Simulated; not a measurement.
YbZn2P2:

```
Yb Zn P
1.0
     4.03500    0.00000    0.00000
    -2.01750    3.49441    0.00000
     0.00000    0.00000    6.74400
Yb Zn P
1 2 2
Direct
  0.00000 0.00000 0.00000
  0.66667 0.33333 0.36600
  0.33333 0.66667 0.63400
  0.66667 0.33333 0.74110
  0.33333 0.66667 0.25890
```

* Program: an electronic-structure code
* Task: single point
* Functional: PBE
* Potentials or basis: built-in PAW
* Cutoff: 420 eV (not typed: the program's choice for these potentials)
* k mesh: 8 × 8 × 4
* Occupations: fermi-dirac, width 0.05 eV
* Spin: collinear spin, ferromagnetic start
* Starting moments: [1.0, 0.0, 0.0, 0.0, 0.0] μB

On this cell: pressure -0.5 GPa; largest force 0.083 eV/Å; net moment 0.00 μB per cell; band gap on the k mesh none (metal or under the smearing width).

The same run follows on a disturbed copy (atoms moved at random, drawn with an rms of 0.05 Å):

```xyz
5
Lattice="4.0350 0.0000 0.0000 -2.0175 3.4944 0.0000 0.0000 0.0000 6.7440" Properties=species:S:1:pos:R:3 pbc="T T T"
Yb    0.0002   -0.0398   -0.0205
Zn    1.9629    1.1791    2.4679
Zn    0.0738    2.3317    4.3306
P     2.0485    1.2103    5.0043
P    -0.0707    2.3136    1.7671
```

Task: What does the disturbed cell give?

Result: The energy (extrapolated to zero smearing) moves by +7.1 meV/atom; pressure -0.3 GPa; largest force 0.410 eV/Å; net moment 0.00 μB per cell; band gap on the k mesh none (metal or under the smearing width).

Forces on the atoms (eV/Å):
```
Yb  -0.038  0.199  0.245
Zn  -0.024 -0.159 -0.083
Zn  -0.292  0.202 -0.160
P    0.138 -0.372  0.104
P    0.216  0.130 -0.107
```

Stress tensor (GPa, compression positive):
```
 0.55 -0.32  0.43
-0.32 -0.23 -0.02
 0.43 -0.02 -1.34
```

Caveats: spin-orbit coupling is left out, which moves the levels of the heavy elements; without U or exact exchange the f levels are misplaced, which can close gaps and shift moments and volumes; the starting moments weren't kept.

Cost: of two timed runs behind this (PBE single point; inputs of 5 atoms), the shorter took 16 s of wall time and the longer 89 s, on 2 threads of Arm Neoverse V1. Launch command: `dft run input.yaml --threads 2 --pin off --max-ram 5120MiB --backend cpu --events-out ev --progress --plain --runs-dir out`. The hosts were shared, and the program was a development build.
